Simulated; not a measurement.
**One run on EuSi (Cmcm): free moments**

Computed with DFT, PBE, all-electron LAPW, scalar-relativistic.

Command: `dft run input.yaml --threads 2 --pin off --max-ram 6144MiB --backend cpu --events-out ev --progress --plain --runs-dir out`

```yaml
crystal:
  lattice:
    - [2.3018191081, -5.5467029939, 0.0]
    - [2.3018191081, 5.5467029939, 0.0]
    - [0.0, 0.0, 3.94654927]
  atoms:
    - { symbol: Eu, position: [0.14181147, 0.85818853, 0.75], spin: 7.0 }
    - { symbol: Eu, position: [0.85818853, 0.14181147, 0.25], spin: 7.0 }
    - { symbol: Si, position: [0.43492788, 0.56507212, 0.75] }
    - { symbol: Si, position: [0.56507212, 0.43492788, 0.25] }
magnetization:
  spin_polarized: true
kpoints:
  mp_grid: { grid: [7, 7, 7] }
scf:
  occupations: { method: fermi_dirac, width: 0.05 }
hamiltonian:
  xc: pbe
  pseudopotentials: { kind: all_electron, lapw: { basis_error: 0.001 } }
output:
  forces: true
  stress: true
  eigenvalues: false
  populations: true
```

The program prints:

```
settings of this run that can trade accuracy for cost: output.eigenvalues: false. Do not mix this run's numbers with those of runs without the same settings; the input reference describes each key
Eu: projections on atomic orbitals take those of the free atom 1s2 2s2 2p6 3s2 3p6 3d10 4s2 4p6 4d10 4f7 5s2 5p6 5d0 6s2, of charge +0.00 (hamiltonian.pseudopotentials.projection_atoms)
Si: projections on atomic orbitals take those of the free atom 1s2 2s2 2p6 3s2 3p2, of charge +0.00 (hamiltonian.pseudopotentials.projection_atoms)
LAPW: plane waves up to 7.137 Å⁻¹, error target 1.0e-3 eV per atom; small_component_spin mean_spin; Si in spheres of 1.223 Å, 12 of its electrons in bands, Dirac shells []; Eu in spheres of 1.844 Å, 27 of its electrons in bands, Dirac shells [] (how accurate: hamiltonian.pseudopotentials.lapw.basis_error, Limitations)
Engine: dft
Pseudopotentials: kind: all_electron
Pseudopotential: Eu, LAPW, valence charge 27, lapw/all_electron/scalar/gaussian/Eu, Koelling and Harmon's equation, gaussian nucleus
Pseudopotential: Si, LAPW, valence charge 12, lapw/all_electron/scalar/gaussian/Si, Koelling and Harmon's equation, gaussian nucleus
Functional definition: PBE
  parameter kappa = 0.804
  parameter beta = 0.06672455060314922
  exchange = pbe_x(kappa = kappa, mu = beta*pi^2/3)
  correlation = pbe_c(beta = beta)
Crystal: 4 atoms, lattice volume = 100.775 Å³
Basis set: ecut = 194.06458320908663 eV, 629 PW (Γ), FFT grids on a1+a2, a2, a3, exchange–correlation at level 2
Bands: 56, of which v1, the nominal top of the filled ones, is band 39 counted from 1 (38 counted from 0)
Symmetry: 8 space group operations
Space group: Cmcm (ITA 63), of the structure as read, at distance tolerance 4.7e-5 Å
Magnetic group: BNS 63.457 (UNI 555), of the structure as read, at distance tolerance 4.7e-5 Å
k-points: 64 of 343
Non-local potential: Eu, projectors of the file, none
Non-local potential: Si, projectors of the file, none
Initial density: superposition of atomic densities (chi_scale 0.1, normalization cell)
Starting moments: Σ|m| = 14 μB on 2 of 4 sites
Initial wavefunctions: plane waves of lowest kinetic energy (no species holds an atomic orbital)
Functional: x = pbe(κ = 0.804, μ = 0.2195149727645171), c = pbe(β = 0.06672455060314922)
iter 1 solved again at ethr=2.58e-3 eV; its pass at ethr=1.00e-1 eV (dr2=2.01e0 eV) is discarded
SCF iter   1: F=—  HF=-605929.346860 eV  |F-HF|=—  |Δ(HF+E_count)|=         —  Δρ=1.26e-2 (↑1.09e-2 ↓1.26e-2)  dr2=2.01e0  dr2_m=2.19e-3  M=14.105 μB ∫|m|=14.170 μB  β_m=0.30  ethr=2.58e-3  ⟨swp⟩=2.0  Hψ=45569  notcnv=0
Mixer restart at iter 1: flushing history
preconditioner: auto → Kerker (q_TF=auto, 2.614 Å⁻¹)  [metal: Δε(μ)=0.009 eV  Ē_g=10.926 eV  σ=0.050 eV  W_gap=0.04  n_scr=26 (ndim 8)  ℏωp=22.8 eV  f_vac=0.000  D(μ)=1.37/eV (n_scr^D=6)]
spin=Collinear: Kerker preconditioning applied to the charge; magnetization (m = ρ↑ − ρ↓) channel mixes plain (no charge-response kernel on spin).
SCF iter   2: F=—  HF=-605929.697683 eV  |F-HF|=—  |Δ(HF+E_count)|=   3.51e-1  Δρ=1.04e-2 (↑9.01e-3 ↓1.04e-2)  dr2=1.43e0  dr2_m=1.81e-3  M=14.091 μB ∫|m|=14.168 μB  β_m=0.65  ethr=2.58e-3  ⟨swp⟩=2.1  Hψ=21224  notcnv=0
iter 3 solved again at ethr=1.08e-4 eV; its pass at ethr=1.83e-3 eV (dr2=8.39e-2 eV) is discarded
SCF iter   3: F=—  HF=-605929.710788 eV  |F-HF|=—  |Δ(HF+E_count)|=   1.31e-2  Δρ=3.07e-3 (↑1.68e-3 ↓3.07e-3)  dr2=8.38e-2  dr2_m=8.17e-4  M=14.149 μB ∫|m|=14.299 μB  β_m=0.79  ethr=1.08e-4  ⟨swp⟩=2.0  Hψ=35210  notcnv=0
SCF iter   4: F=—  HF=-605929.717941 eV  |F-HF|=—  |Δ(HF+E_count)|=         —  Δρ=1.95e-3 (↑1.40e-3 ↓1.95e-3)  dr2=4.87e-2  dr2_m=1.85e-4  M=14.182 μB ∫|m|=14.347 μB  β_m=0.78  ethr=1.07e-4  ⟨swp⟩=2.1  Hψ=20899  notcnv=0
the basis was enlarged: its passes take 6.2 MiB over the memory plan, 2 of 2 planned eigensolver slots
SCF iter   5: F=—  HF=-605929.718507 eV  |F-HF|=—  |Δ(HF+E_count)|=   5.66e-4  Δρ=5.45e-4 (↑5.45e-4 ↓4.91e-4)  dr2=1.19e-3  dr2_m=7.02e-5  M=14.228 μB ∫|m|=14.421 μB  β_m=0.85  ethr=6.24e-5  ⟨swp⟩=2.9  Hψ=21201  notcnv=0
SCF iter   6: F=—  HF=-605929.719223 eV  |F-HF|=—  |Δ(HF+E_count)|=   7.16e-4  Δρ=2.24e-4 (↑2.24e-4 ↓2.15e-4)  dr2=4.32e-4  dr2_m=8.01e-6  M=14.229 μB ∫|m|=14.423 μB  β_m=0.85  ethr=1.52e-6  ⟨swp⟩=3.0  Hψ=20908  notcnv=0
SCF iter   7: F=—  HF=-605929.719199 eV  |F-HF|=—  |Δ(HF+E_count)|=   2.39e-5  Δρ=1.15e-4 (↑1.09e-4 ↓1.15e-4)  dr2=9.52e-5  dr2_m=1.55e-6  M=14.233 μB ∫|m|=14.430 μB  β_m=0.84  ethr=5.53e-7  ⟨swp⟩=2.5  Hψ=20582  notcnv=0
SCF iter   8: F=—  HF=-605929.719217 eV  |F-HF|=—  |Δ(HF+E_count)|=   1.78e-5  Δρ=8.07e-5 (↑8.07e-5 ↓5.96e-5)  dr2=4.37e-5  dr2_m=6.02e-7  M=14.234 μB ∫|m|=14.431 μB  β_m=0.72  ethr=1.22e-7  ⟨swp⟩=2.7  Hψ=20600  notcnv=0
SCF iter   9: F=—  HF=-605929.719210 eV  |F-HF|=—  |Δ(HF+E_count)|=   7.35e-6  Δρ=3.50e-5 (↑3.18e-5 ↓3.50e-5)  dr2=9.69e-6  dr2_m=5.49e-8  M=14.235 μB ∫|m|=14.433 μB  β_m=0.86  ethr=5.61e-8  ⟨swp⟩=2.7  Hψ=20628  notcnv=0
SCF iter  10: F=—  HF=-605929.719211 eV  |F-HF|=—  |Δ(HF+E_count)|=   1.75e-6  Δρ=1.62e-5 (↑1.21e-5 ↓1.62e-5)  dr2=1.87e-6  dr2_m=2.52e-8  M=14.235 μB ∫|m|=14.433 μB  β_m=0.88  ethr=1.24e-8  ⟨swp⟩=2.5  Hψ=20546  notcnv=0
SCF iter  11: F=—  HF=-605929.719212 eV  |F-HF|=—  |Δ(HF+E_count)|=   6.34e-7  Δρ=4.67e-6 (↑3.31e-6 ↓4.67e-6)  dr2=4.96e-8  dr2_m=6.78e-9  M=14.234 μB ∫|m|=14.433 μB  β_m=0.92  ethr=2.40e-9  ⟨swp⟩=2.9  Hψ=20757  notcnv=0
SCF iter  12: F=—  HF=-605929.719212 eV  |F-HF|=—  |Δ(HF+E_count)|=   3.27e-7  Δρ=2.03e-6 (↑2.03e-6 ↓1.49e-6)  dr2=2.74e-8  dr2_m=6.63e-10  M=14.234 μB ∫|m|=14.432 μB  β_m=0.96  ethr=6.36e-11  ⟨swp⟩=3.1  Hψ=21840  notcnv=0
SCF iter  13: F=—  HF=-605929.719212 eV  |F-HF|=—  |Δ(HF+E_count)|=   3.10e-8  Δρ=6.99e-7 (↑6.99e-7 ↓4.14e-7)  dr2=1.57e-9  dr2_m=7.02e-11  M=14.234 μB ∫|m|=14.432 μB  β_m=0.98  ethr=3.51e-11  ⟨swp⟩=2.6  Hψ=20730  notcnv=0
SCF iter  14: F=—  HF=-605929.719212 eV  |F-HF|=—  |Δ(HF+E_count)|=   2.41e-8  Δρ=1.48e-6 (↑1.48e-6 ↓3.74e-7)  dr2=4.57e-9  dr2_m=5.05e-10  M=14.234 μB ∫|m|=14.433 μB  β_m=0.99  ethr=4.63e-12 (applied; sched 2.01e-12)  ⟨swp⟩=2.8  Hψ=20677  notcnv=0
SCF iter  15: F=-605929.719212 eV  HF=-605929.719212 eV  |F-HF|=6.98e-9  |Δ(HF+E_count)|=   9.55e-9  Δρ=4.16e-7 (↑4.16e-7 ↓1.24e-7)  dr2=4.30e-10  dr2_m=3.75e-11  M=14.234 μB ∫|m|=14.432 μB  ethr=4.53e-12 (applied; sched 2.01e-12)  ⟨swp⟩=2.4  Hψ=20495  notcnv=0
SCF 1 converged in 15 iterations: F = -605929.719212 eV  dr2 = 4.30e-10
SCF converged after 15 iterations
Magnetization: 14.2344 μB (46.1172 up, 31.8828 down)
Absolute magnetization: 14.4325 μB (∫|ρ↑−ρ↓|)
Spin contamination: 0.0621 ħ² per cell (⟨S²⟩ above its minimum at these occupations)
Per-site moments (μB) at R_I (Å): [(6.986308599871261, 1.8438278507711816), (6.986308599871261, 1.8438278507711816), (-0.042072446997657664, 1.2225185216522272), (-0.042072446997657664, 1.2225185216522272)]
Free energy (F): -605929.719212 eV
Harris-Foulkes:  -605929.719212 eV  (|F-HF|=6.98e-9)
Internal energy: -605929.678693 eV  (E = F + TS)
E sigma→0 (E₀):  -605929.698952 eV
Entropy (-TS):   -0.040520 eV (-10.130 meV/atom)
Fermi energy:    12.337752 eV
--- Per-component energies (eV) ---
  E_band       = -3682.036255
  E_kinetic    = 655594.714715
  E_xc         = -14378.820147
  E_electrostatic = -1247145.573260  (all electrons and nuclei)
  E_smearing   = -0.040520  (= −TS)
  E_closure    = 0.000000  (closes the sum)
  E_atoms      = -605895.741631  (free atoms, spherical and without spin; not in F)
  Σ components = -605929.719212   (vs F -605929.719212, Δ=0.00e0)
  Basis errors (estimates in eV, not in F): energy 2.0e-4 per atom: plane waves 1.4e-4 (7.3e-5 summed), levels above the bands 6.2e-41, relativity 7.1e-8, radial functions 5.4e-5, core shells 2.7e-7; eigenvalues (radial functions only) 1.5e-6; not estimated: angular momenta, meshes, grids; target (lapw.basis_error) 1.0e-3; muffin-tin radii Si 1.223 Å, Eu 1.844 Å
--- Forces (eV/Å), atoms counted from 1 ---
  atom   1  Eu     0.00000000     0.06070141     0.00000000
  atom   2  Eu     0.00000000    -0.06070141     0.00000000
  atom   3  Si     0.00000000     0.15956385     0.00000000
  atom   4  Si     0.00000000    -0.15956385     0.00000000
  max |Σ_I F_I| component: 0.00e0 eV/Å
--- Stress (GPa, compression-positive) ---
       -1.441796       0.000000       0.000000
        0.000000      -0.693783       0.000000
        0.000000       0.000000      -0.394078
  P = ⅓ Tr σ = -0.8432 GPa (-8.432 kbar)
--- Löwdin populations: 4 sites ---
  site symbol       q [e]    m [muB]
     0     Eu     62.8720     7.1592
     1     Eu     62.8720     7.1592
     2     Si     14.0792    -0.0585
     3     Si     14.0792    -0.0585
  spilling = 0.000634 (of n_electrons = 154.000000)
settings of this run that can trade accuracy for cost: output.eigenvalues: false. Do not mix this run's numbers with those of runs without the same settings; the input reference describes each key
```

populations.tsv:

```
# site	symbol	l	j	q_up	q_dn
# orbitals = lowdin
# n_electrons = 154.000000
# spilling = 0.000634
# projection_atom_Eu: 1s2 2s2 2p6 3s2 3p6 3d10 4s2 4p6 4d10 4f7 5s2 5p6 5d0 6s2
# projection_atom_Si: 1s2 2s2 2p6 3s2 3p2
0	Eu	0_1S	-	1.000000	1.000000
0	Eu	0_2S	-	0.999987	0.999987
0	Eu	0_3S	-	0.999832	0.999823
0	Eu	0_4S	-	0.998216	0.998144
0	Eu	0_5S	-	0.968673	0.971202
0	Eu	0_6S	-	0.238788	0.186407
0	Eu	1_2P	-	3.000000	3.000000
0	Eu	1_3P	-	2.999998	2.999998
0	Eu	1_4P	-	2.999899	2.999862
0	Eu	1_5P	-	2.985627	2.973293
0	Eu	2_3D	-	4.999998	4.999999
0	Eu	2_4D	-	4.999909	4.999959
0	Eu	2_5D	-	1.087959	0.706546
0	Eu	3_4F	-	6.736675	0.021173
1	Eu	0_1S	-	1.000000	1.000000
1	Eu	0_2S	-	0.999987	0.999987
1	Eu	0_3S	-	0.999832	0.999823
1	Eu	0_4S	-	0.998216	0.998144
1	Eu	0_5S	-	0.968673	0.971202
1	Eu	0_6S	-	0.238788	0.186407
1	Eu	1_2P	-	3.000000	3.000000
1	Eu	1_3P	-	2.999998	2.999998
1	Eu	1_4P	-	2.999899	2.999862
1	Eu	1_5P	-	2.985627	2.973293
1	Eu	2_3D	-	4.999998	4.999999
1	Eu	2_4D	-	4.999909	4.999959
1	Eu	2_5D	-	1.087959	0.706546
1	Eu	3_4F	-	6.736675	0.021173
2	Si	0_1S	-	0.999897	0.999894
2	Si	0_2S	-	0.991897	0.991612
2	Si	0_3S	-	0.591105	0.607011
2	Si	1_2P	-	2.998548	2.998490
2	Si	1_3P	-	1.428904	1.471859
3	Si	0_1S	-	0.999897	0.999894
3	Si	0_2S	-	0.991897	0.991612
3	Si	0_3S	-	0.591105	0.607011
3	Si	1_2P	-	2.998548	2.998490
3	Si	1_3P	-	1.428904	1.471859
```

Site moments (μB): Eu1 6.99, Eu2 6.99, Si3 -0.04, Si4 -0.04. Cell moment 14.23 μB.

The magnetic group in the log treats spin as a scalar label, without spin–orbit coupling.

Without U a semilocal functional puts the f levels too near the Fermi level, which can change moments and the order of magnetic states; site and cell moments are spin moments. Spin–orbit coupling is left out although heavy atoms are present. With open f shells a run can end in a state that isn't the lowest. The magnetic state is the one that this cell and start allow. It needn't be the compound's measured order, which may need a larger cell or be absent.

It took 67 s on 2 threads of Intel(R) Xeon(R) Platinum 8488C (Sapphire Rapids), with other jobs on the host, peak memory 1.1 GiB.
